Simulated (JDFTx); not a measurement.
# SrB6 (Pm-3m) in JDFTx: band structure with TASK

Aim: the band structure of SrB6 with TASK.

All numbers are computed with JDFTx 1.7.0 (patched build); they aren't measurements. Logs are shortened: lines on timing, memory, paths and dates and some standing lists are left out, and cuts for length are marked. The log counts tension as positive stress, the text compression.

### Step 1. The crystal as given

It takes space group Pm-3m (No. 221, cubic). The conventional cell has a = 4.190 Å, b = 4.190 Å, c = 4.190 Å, α = 90.00°, β = 90.00°, γ = 90.00°. Sr (site symmetry m-3m) has 24 B at 3.09 Å as nearest neighbours. B (site symmetry 4mm) is surrounded by 5 B at 1.73 to 1.74 Å.

### Step 2. Band structure, TASK

File bands.in:

```
lattice Cubic 7.9179524622
coords-type Lattice
ion Sr     0.0000000000     0.0000000000     0.0000000000 1
ion B      0.5000000000     0.7930000000     0.5000000000 1
ion B      0.5000000000     0.2070000000     0.5000000000 1
ion B      0.7930000000     0.5000000000     0.5000000000 1
ion B      0.2070000000     0.5000000000     0.5000000000 1
ion B      0.5000000000     0.5000000000     0.7930000000 1
ion B      0.5000000000     0.5000000000     0.2070000000 1

ion-species pseudo/Sr.upf
ion-species pseudo/B.upf
elec-cutoff 40 320
elec-ex-corr mgga-x-task lda-c-pw
elec-smearing Fermi 0.0018374661
elec-n-bands 21
electronic-minimize nIterations 30 energyDiffThreshold 1e-06
davidson-band-ratio 1.3
forces-output-coords Cartesian
include path.kpoints
symmetries none
fix-electron-density run.$VAR

dump-name bands.$VAR
dump End Ecomponents EigStats BandEigs Kpoints Forces
```

File path.kpoints:

```
kpoint +0.0000000000 +0.0000000000 +0.0000000000 0.020000000000
kpoint +0.0000000000 +0.0833333333 +0.0000000000 0.020000000000
kpoint +0.0000000000 +0.1666666667 +0.0000000000 0.020000000000
kpoint +0.0000000000 +0.2500000000 +0.0000000000 0.020000000000
kpoint +0.0000000000 +0.3333333333 +0.0000000000 0.020000000000
kpoint +0.0000000000 +0.4166666667 +0.0000000000 0.020000000000
kpoint +0.0000000000 +0.5000000000 +0.0000000000 0.020000000000
kpoint +0.0833333333 +0.5000000000 +0.0000000000 0.020000000000
kpoint +0.1666666667 +0.5000000000 +0.0000000000 0.020000000000
kpoint +0.2500000000 +0.5000000000 +0.0000000000 0.020000000000
kpoint +0.3333333333 +0.5000000000 +0.0000000000 0.020000000000
kpoint +0.4166666667 +0.5000000000 +0.0000000000 0.020000000000
kpoint +0.5000000000 +0.5000000000 +0.0000000000 0.020000000000
kpoint +0.4444444444 +0.4444444444 +0.0000000000 0.020000000000
kpoint +0.3888888889 +0.3888888889 +0.0000000000 0.020000000000
kpoint +0.3333333333 +0.3333333333 +0.0000000000 0.020000000000
kpoint +0.2777777778 +0.2777777778 +0.0000000000 0.020000000000
kpoint +0.2222222222 +0.2222222222 +0.0000000000 0.020000000000
kpoint +0.1666666667 +0.1666666667 +0.0000000000 0.020000000000
kpoint +0.1111111111 +0.1111111111 +0.0000000000 0.020000000000
kpoint +0.0555555556 +0.0555555556 +0.0000000000 0.020000000000
kpoint +0.0000000000 +0.0000000000 +0.0000000000 0.020000000000
kpoint +0.0454545455 +0.0454545455 +0.0454545455 0.020000000000
kpoint +0.0909090909 +0.0909090909 +0.0909090909 0.020000000000
kpoint +0.1363636364 +0.1363636364 +0.1363636364 0.020000000000
kpoint +0.1818181818 +0.1818181818 +0.1818181818 0.020000000000
kpoint +0.2272727273 +0.2272727273 +0.2272727273 0.020000000000
kpoint +0.2727272727 +0.2727272727 +0.2727272727 0.020000000000
kpoint +0.3181818182 +0.3181818182 +0.3181818182 0.020000000000
kpoint +0.3636363636 +0.3636363636 +0.3636363636 0.020000000000
kpoint +0.4090909091 +0.4090909091 +0.4090909091 0.020000000000
kpoint +0.4545454545 +0.4545454545 +0.4545454545 0.020000000000
kpoint +0.5000000000 +0.5000000000 +0.5000000000 0.020000000000
kpoint +0.4500000000 +0.5000000000 +0.4500000000 0.020000000000
kpoint +0.4000000000 +0.5000000000 +0.4000000000 0.020000000000
kpoint +0.3500000000 +0.5000000000 +0.3500000000 0.020000000000
kpoint +0.3000000000 +0.5000000000 +0.3000000000 0.020000000000
kpoint +0.2500000000 +0.5000000000 +0.2500000000 0.020000000000
kpoint +0.2000000000 +0.5000000000 +0.2000000000 0.020000000000
kpoint +0.1500000000 +0.5000000000 +0.1500000000 0.020000000000
kpoint +0.1000000000 +0.5000000000 +0.1000000000 0.020000000000
kpoint +0.0500000000 +0.5000000000 +0.0500000000 0.020000000000
kpoint +0.0000000000 +0.5000000000 +0.0000000000 0.020000000000
kpoint +0.5000000000 +0.5000000000 +0.0000000000 0.020000000000
kpoint +0.5000000000 +0.5000000000 +0.0833333333 0.020000000000
kpoint +0.5000000000 +0.5000000000 +0.1666666667 0.020000000000
kpoint +0.5000000000 +0.5000000000 +0.2500000000 0.020000000000
kpoint +0.5000000000 +0.5000000000 +0.3333333333 0.020000000000
kpoint +0.5000000000 +0.5000000000 +0.4166666667 0.020000000000
kpoint +0.5000000000 +0.5000000000 +0.5000000000 0.020000000000
```

Potentials or basis: SG15-PBE-1.2 with smoothed tails.

Started as:

```sh
$ jdftx -c 1 -i bands.in -o bands.out
```

Standard output:

```text
*************** JDFTx 1.7.0 (patched build) ***************

Input parsed successfully to the following command list (including defaults):
[... the input with its defaults ...]

---------- Initializing the Grid ----------
R =
[      7.91795            0            0  ]
[            0      7.91795            0  ]
[            0            0      7.91795  ]
unit cell volume = 496.408
G =
[   0.793537          0          0  ]
[          0   0.793537          0  ]
[          0          0   0.793537  ]
Minimum fftbox size, Smin = [  64  64  64  ]
Chosen fftbox size, S = [  64  64  64  ]

---------- Initializing tighter grid for wavefunction operations ----------
R =
[      7.91795            0            0  ]
[            0      7.91795            0  ]
[            0            0      7.91795  ]
unit cell volume = 496.408
G =
[   0.793537          0          0  ]
[          0   0.793537          0  ]
[          0          0   0.793537  ]
Minimum fftbox size, Smin = [  48  48  48  ]
Chosen fftbox size, S = [  48  48  48  ]

---------- Exchange Correlation functional ----------
Initialized LibXC exchange functional 'TASK exchange of Aschebrock and Kuemmel'
Initialized LibXC correlation functional 'Perdew & Wang'

---------- Setting up pseudopotentials ----------
Width of ionic core gaussian charges (only for fluid interactions / plotting) set to 0

Reading pseudopotential file 'pseudo/Sr.upf':
  'Sr' pseudopotential, 'PBE' functional
  Generated using ONCVPSP code by D. R. Hamann
  10 valence electrons, 0 orbitals, 6 projectors, 602 radial grid points, with lMax = 2
  Core radius for overlap checks: 2.40 bohrs.

Reading pseudopotential file 'pseudo/B.upf':
  'B' pseudopotential, 'PBE' functional
  Generated using ONCVPSP code by D. R. Hamann
  3 valence electrons, 0 orbitals, 4 projectors, 602 radial grid points, with lMax = 1
  Core radius for overlap checks: 1.60 bohrs.

Initialized 2 species with 7 total atoms.

Folded 50 k-points by 1x1x1 to 50 k-points.

---------- Setting up k-points, bands, fillings ----------
No reducable k-points.
Computing the number of bands and number of electrons
Calculating initial fillings.
nElectrons:  28.000000   nBands: 21   nStates: 50

----- Setting up reduced wavefunction bases (one per k-point) -----
average nbasis = 5994.960 , ideal nbasis = 5998.224

---------- Setting up ewald sum ----------
Optimum gaussian width for ewald sums = 2.283880 bohr.
Real space sum over 729 unit cells with max indices [  4  4  4  ]
Reciprocal space sum over 3375 terms with max indices [  7  7  7  ]

---------- Allocating electronic variables ----------
Reading n from file 'run.n' ... done
Reading tau from file 'run.tau' ... done
Initializing wave functions:  (No orbitals for LCAO)  bandwidth-limited random numbers

----------- Band structure minimization -------------
Minimization will be done independently for each quantum number.

---- Minimization of quantum number:     0  [ +0.0000000 +0.0000000 +0.0000000 ]  0.040000000 ----
BandDavidson: Iter:   0  Eband: +0.342063183494977
BandDavidson: Iter:   1  Eband: +0.150827377536037  dEband: -1.912358e-01
BandDavidson: Iter:   2  Eband: +0.115740506485579  dEband: -3.508687e-02
BandDavidson: Iter:   3  Eband: +0.108963025543431  dEband: -6.777481e-03
[... 991 lines of inner loops ...]
BandDavidson: Iter:  28  Eband: +0.126731229297139  dEband: -1.072949e-06
BandDavidson: Iter:  29  Eband: +0.126730389236377  dEband: -8.400608e-07
BandDavidson: Converged (dEband<1.000000e-06)
	FillingsUpdate:  mu: +0.339022900  nElectrons: 28.000000
WARNING: these k-points are no uniform mesh, so that mu and the fillings of partly filled bands are only those of these points: take mu from the calculation that made the density or potential.

Dumping 'bands.eigStats' ...
	eMin: -1.066487 at state 21 ( [ +0.000000 +0.000000 +0.000000 ] spin 0 )
	HOMO: +0.328432 at state 6 ( [ +0.000000 +0.500000 +0.000000 ] spin 0 )
	mu  : +0.339023
	LUMO: +0.349096 at state 42 ( [ +0.000000 +0.500000 +0.000000 ] spin 0 )
	eMax: +0.653507 at state 27 ( [ +0.272727 +0.272727 +0.272727 ] spin 0 )
	HOMO-LUMO gap: +0.020663
	Optical gap  : +0.020663 at state 6 ( [ +0.000000 +0.500000 +0.000000 ] spin 0 )
Done!
[note: mu, HOMO and LUMO in a band run belong to the points of the path alone and aren't those of the crystal]
```

Wall time 2.2 min (1 thread of Intel Xeon 6975P-C (Granite Rapids), shared host); peak memory 0.18 GiB.

Results:

- Band gap along the path: 0.56 eV, direct

Levels at the corners of the path, in eV from the valence-band top:
| point | band 10 | band 11 | band 12 | band 13 | band 14 | band 15 | band 16 | band 17 | band 18 | band 19 |
| --- | --- | --- | --- | --- | --- | --- | --- | --- | --- | --- |
| Γ | -5.94 | -5.94 | -0.35 | -0.35 | -0.35 | 3.36 | 3.36 | 3.36 | 5.38 | 5.38 |
| X | -5.57 | -2.40 | -2.40 | -1.61 | 0.00 | 0.56 | 4.32 | 4.32 | 5.84 | 6.19 |
| M | -5.00 | -2.91 | -2.91 | -1.29 | -1.29 | 4.18 | 4.18 | 5.84 | 6.49 | 6.81 |
| Γ | -5.94 | -5.94 | -0.35 | -0.35 | -0.35 | 3.36 | 3.36 | 3.36 | 5.38 | 5.38 |
| R | -4.19 | -4.19 | -0.86 | -0.86 | -0.86 | 5.46 | 7.24 | 7.84 | 7.84 | 7.84 |
| X | -5.57 | -2.40 | -2.40 | -1.61 | 0.00 | 0.56 | 4.32 | 4.32 | 5.84 | 6.19 |
| M | -5.00 | -2.91 | -2.91 | -1.29 | -1.29 | 4.18 | 4.18 | 5.84 | 6.49 | 6.81 |
| R | -4.19 | -4.19 | -0.86 | -0.86 | -0.86 | 5.46 | 7.24 | 7.84 | 7.84 | 7.84 |

Caveat: the k mesh is coarse (spacing up to 0.75 Å⁻¹), so the values aren't converged.
